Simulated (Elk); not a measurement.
Files that Elk wrote for Al₂Ru, in atomic units. Method: DFT, PBE, all-electron APW+lo, Dirac cores, scalar-relativistic bands in Elk 11.2.3 with local patches.

```xyz
3
Lattice="-1.5604 1.5604 4.2218 1.5604 -1.5604 4.2218 1.5604 1.5604 -4.2218" Properties=species:S:1:pos:R:3 pbc="T T T"
Al    0.0000    0.0000    5.5660
Al    0.0000    0.0000    2.8776
Ru    0.0000    0.0000    0.0000
```

The cell is the one relaxed in the Materials Project (mp-1009834), not relaxed further here; entries there can be hypothetical.

Numerical set-up: a Γ-centred 13×13×13 k mesh, Fermi–Dirac smearing of 0.0544 eV, R·Kmax = 8 on the mean sphere radius, lmax = 10, no spin polarisation; Elk's stock basis has no local orbital for empty d or f shells, so empty levels can lie too high; no run of a second program bears this one out, and levels, gaps and moments can depend on Elk's basis and start.

LINENGY.OUT

```
Species : 1 (Al), atom : 1
 APW functions :
  l = 0, energy derivative = 0 :   0.1500000000    
  l = 1, energy derivative = 0 :   0.1500000000    
  l = 2, energy derivative = 0 :   0.1500000000    
  l = 3, energy derivative = 0 :   0.1500000000    
  l = 4, energy derivative = 0 :   0.1500000000    
  l = 5, energy derivative = 0 :   0.1500000000    
  l = 6, energy derivative = 0 :   0.1500000000    
  l = 7, energy derivative = 0 :   0.1500000000    
  l = 8, energy derivative = 0 :   0.1500000000    
  l = 9, energy derivative = 0 :   0.1500000000    
  l = 10, energy derivative = 0 :   0.1500000000    
 local-orbital functions :
  l.o. = 1, l = 0, energy derivative = 0 :   0.1500000000    
  l.o. = 1, l = 0, energy derivative = 1 :   0.1500000000    
  l.o. = 2, l = 1, energy derivative = 0 :   0.1500000000    
  l.o. = 2, l = 1, energy derivative = 1 :   0.1500000000    
  l.o. = 3, l = 1, energy derivative = 0 :   0.1500000000    
  l.o. = 3, l = 1, energy derivative = 0 :   -1.980933868    
  l.o. = 4, l = 1, energy derivative = 0 :   0.1500000000    
  l.o. = 4, l = 1, energy derivative = 1 :   0.1500000000    
  l.o. = 4, l = 1, energy derivative = 2 :   0.1500000000    
Species : 1 (Al), atom : 2
 APW functions :
  l = 0, energy derivative = 0 :   0.1500000000    
  l = 1, energy derivative = 0 :   0.1500000000    
  l = 2, energy derivative = 0 :   0.1500000000    
  l = 3, energy derivative = 0 :   0.1500000000    
  l = 4, energy derivative = 0 :   0.1500000000    
  l = 5, energy derivative = 0 :   0.1500000000    
  l = 6, energy derivative = 0 :   0.1500000000    
  l = 7, energy derivative = 0 :   0.1500000000    
  l = 8, energy derivative = 0 :   0.1500000000    
  l = 9, energy derivative = 0 :   0.1500000000    
  l = 10, energy derivative = 0 :   0.1500000000    
 local-orbital functions :
  l.o. = 1, l = 0, energy derivative = 0 :   0.1500000000    
  l.o. = 1, l = 0, energy derivative = 1 :   0.1500000000    
  l.o. = 2, l = 1, energy derivative = 0 :   0.1500000000    
  l.o. = 2, l = 1, energy derivative = 1 :   0.1500000000    
  l.o. = 3, l = 1, energy derivative = 0 :   0.1500000000    
  l.o. = 3, l = 1, energy derivative = 0 :   -1.980933868    
  l.o. = 4, l = 1, energy derivative = 0 :   0.1500000000    
  l.o. = 4, l = 1, energy derivative = 1 :   0.1500000000    
  l.o. = 4, l = 1, energy derivative = 2 :   0.1500000000    
Species : 2 (Ru), atom : 1
 APW functions :
  l = 0, energy derivative = 0 :   0.1500000000    
  l = 1, energy derivative = 0 :   0.1500000000    
  l = 2, energy derivative = 0 :   0.1500000000    
  l = 3, energy derivative = 0 :   0.1500000000    
  l = 4, energy derivative = 0 :   0.1500000000    
  l = 5, energy derivative = 0 :   0.1500000000    
  l = 6, energy derivative = 0 :   0.1500000000    
  l = 7, energy derivative = 0 :   0.1500000000    
  l = 8, energy derivative = 0 :   0.1500000000    
  l = 9, energy derivative = 0 :   0.1500000000    
  l = 10, energy derivative = 0 :   0.1500000000    
 local-orbital functions :
  l.o. = 1, l = 0, energy derivative = 0 :   0.1500000000    
  l.o. = 1, l = 0, energy derivative = 1 :   0.1500000000    
  l.o. = 2, l = 1, energy derivative = 0 :   0.1500000000    
  l.o. = 2, l = 1, energy derivative = 1 :   0.1500000000    
  l.o. = 3, l = 2, energy derivative = 0 :   0.1500000000    
  l.o. = 3, l = 2, energy derivative = 1 :   0.1500000000    
  l.o. = 4, l = 0, energy derivative = 0 :   0.1500000000    
  l.o. = 4, l = 0, energy derivative = 0 :   -2.282566607    
  l.o. = 5, l = 1, energy derivative = 0 :   0.1500000000    
  l.o. = 5, l = 1, energy derivative = 0 :   -1.179064564    
  l.o. = 6, l = 2, energy derivative = 0 :   0.1500000000    
  l.o. = 6, l = 2, energy derivative = 0 :   0.4061985441
```

EFG.OUT

```
(electric field gradient tensor is in Cartesian coordinates)
Species :    1 (Al), atom :    1
 EFG tensor :
 -0.6386348589E-01  0.8780617871E-17  0.4532386025E-17
  0.8780617871E-17 -0.6386348589E-01  0.9270792335E-17
  0.4532386025E-17  0.9270792335E-17  0.1277269718    
 trace :   0.9714451465E-15
 eigenvalues :
 -0.6386348589E-01 -0.6386348589E-01  0.1277269718    
Species :    1 (Al), atom :    2
 EFG tensor :
 -0.6386348589E-01  0.1178968908E-16 -0.5205746750E-17
  0.1178968908E-16 -0.6386348589E-01  0.1132963457E-16
 -0.5205746750E-17  0.1132963457E-16  0.1277269718    
 trace :   0.1193489751E-14
 eigenvalues :
 -0.6386348589E-01 -0.6386348589E-01  0.1277269718    
Species :    2 (Ru), atom :    1
 EFG tensor :
 -0.4695931452      0.8824315076E-17 -0.1075651348E-15
  0.8824315076E-17 -0.4695931452     -0.3193323786E-16
 -0.1075651348E-15 -0.3193323786E-16  0.9391862903    
 trace :   0.1387778781E-13
 eigenvalues :
 -0.4695931452     -0.4695931452      0.9391862903
```

EVALCORE.OUT

```
Species :    1 (Al), atom :    1
 n =  1, l =  0, k =  1 :   -54.94552163    
 n =  2, l =  0, k =  1 :   -3.397249229    
Species :    1 (Al), atom :    2
 n =  1, l =  0, k =  1 :   -54.94552163    
 n =  2, l =  0, k =  1 :   -3.397249229    
Species :    2 (Ru), atom :    1
 n =  1, l =  0, k =  1 :   -805.2656956    
 n =  2, l =  0, k =  1 :   -115.3200749    
 n =  2, l =  1, k =  1 :   -106.5159265    
 n =  2, l =  1, k =  2 :   -101.7044457    
 n =  3, l =  0, k =  1 :   -19.88435089    
 n =  3, l =  1, k =  1 :   -16.46940223    
 n =  3, l =  1, k =  2 :   -15.65288931    
 n =  3, l =  2, k =  2 :   -9.610871053    
 n =  3, l =  2, k =  3 :   -9.451764324
```

(1) Convert the first atom's largest eigenvalue in EFG.OUT to Vzz in SI units.

(2) The reference level, the Fermi level, lies at 0.38397 Ha. How far below it, in eV, is the 2s level of the first atom?

Results:

(1) Elk prints second derivatives of an electron's potential energy, so Vzz = −(0.1277) × 9.7174×10²¹ V/m² = -1.24×10²¹ V/m².

(2) 102.89 eV.

Timing: the Elk run behind this (3 atoms in its input) took 3.6 min (wall time) on one thread (processor not recorded).
